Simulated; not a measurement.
# A run on SnAu that went wrong

Intended: SnAu, PBE, plane waves and PAW. The input:

```yaml
crystal:
  lattice:
    - [4.3139984447, 0.0, 0.0]
    - [-2.1569992223, 3.736032245, 0.0]
    - [0.0, 0.0, 5.512]
  atoms:
    - { symbol: Sn, position: [0.3333333333, 0.6666666667, 0.25] }
    - { symbol: Sn, position: [0.6666666667, 0.3333333333, 0.75] }
    - { symbol: Au, position: [0.0, 0.0, 0.0] }
    - { symbol: Au, position: [0.0, 0.0, 0.5] }
basis:
  ecutwfc: 420
kpoints:
  mp_grid: { grid: [12, 12, 8] }
hamiltonian:
  xc: pbe
scf:
  occupations: { method: fixed }
output:
  forces: true
  stress: true
  eigenvalues: true
```

Command:

```bash
dft run input.yaml --threads 1 --pin off --max-ram 2560MiB --backend cpu --events-out ev --progress --plain --runs-dir out
```

From the log (HF is the Harris–Foulkes energy, dr2 the density residual in eV):

```text
Pseudopotential: Sn, paw, valence charge 14, recommended cutoff 420 eV (normal)
Pseudopotential: Au, paw, valence charge 19, recommended cutoff 420 eV (normal)
Crystal: 4 atoms, lattice volume = 88.838 Å³
Basis set: ecut = 420 eV, 1753 PW (Γ), exchange–correlation on 60×60×80 points (8 copies of the dense FFT grid, shifted against one another)
Bands: 40, of which v1, the nominal top of the filled ones, is band 33 counted from 1 (32 counted from 0)
Symmetry: 24 space group operations
Space group: P63/mmc (ITA 194), of the structure as read, at distance tolerance 4.5e-5 Å
k-points: 95 of 1152
Initial density: superposition of atomic densities, corrected by the library's trained network
SCF iter   1: HF=-38346.949124 eV  Δρ=3.10e-3  dr2=7.86e-3
SCF iter   2: HF=-38346.948601 eV  Δρ=1.49e-3  dr2=1.69e-3
SCF iter   3: HF=-38346.948553 eV  Δρ=6.04e-4  dr2=3.41e-4
SCF iter   4: HF=-38346.948537 eV  Δρ=9.55e-5  dr2=8.09e-6
SCF iter   5: HF=-38346.948543 eV  Δρ=2.47e-5  dr2=7.56e-7
SCF iter   6: F=-38346.948544 eV  HF=-38346.948544 eV  Δρ=6.50e-6  dr2=4.19e-8
WARN: a fill by count may have filled part of one level: at k-index 3 the highest filled band, 16.789114 eV, and the lowest empty band, 16.789114 eV, stand 0.000e0 eV apart, within the solve's uncertainty, 3.162e-4 eV. If they are one level, whatever splits it, however little, can move the result …
SCF 1 converged in 6 iterations: F = -38346.948544 eV  dr2 = 4.19e-8
SCF converged after 6 iterations
Free energy (F): -38346.948544 eV
E sigma→0 (E₀):  -38346.948544 eV
Fermi energy:    17.334598 eV
--- Forces (eV/Å), atoms counted from 1 ---
  atom   1  Sn    -0.00000000     0.00000000     0.00000000
  atom   2  Sn     0.00000000    -0.00000000     0.00000000
  atom   3  Au     0.00000000     0.00000000    -0.00000000
  atom   4  Au     0.00000000     0.00000000     0.00000000
--- Stress (GPa, compression-positive) ---
        6.861732       0.000000       0.000000
        0.000000       6.861732       0.000000
        0.000000       0.000000       6.864988
  P = ⅓ Tr σ = 6.8628 GPa (68.628 kbar)
```

**Question.** The run converged, but its numbers aren't those of the intended crystal and state. Why?

**Answer.** The fault is fixed occupations on a metal. Bands cross the Fermi level, so no fixed count of filled bands holds at every k-point. The cure is a smearing.

The change to the input:

```diff
 scf:
-  occupations: { method: fixed }
+  occupations: { method: gaussian, width: 0.1 }
```

The mended run converges, with a pressure of 6.63 GPa, no gap. The faulty run's energy lay 186 meV per atom higher. The faulty run also carried warnings: band overlap at count; metallic iterate.

The mended run took 18 s on 1 thread of Arm Neoverse V2, on a shared host, peak memory 0.49 GiB.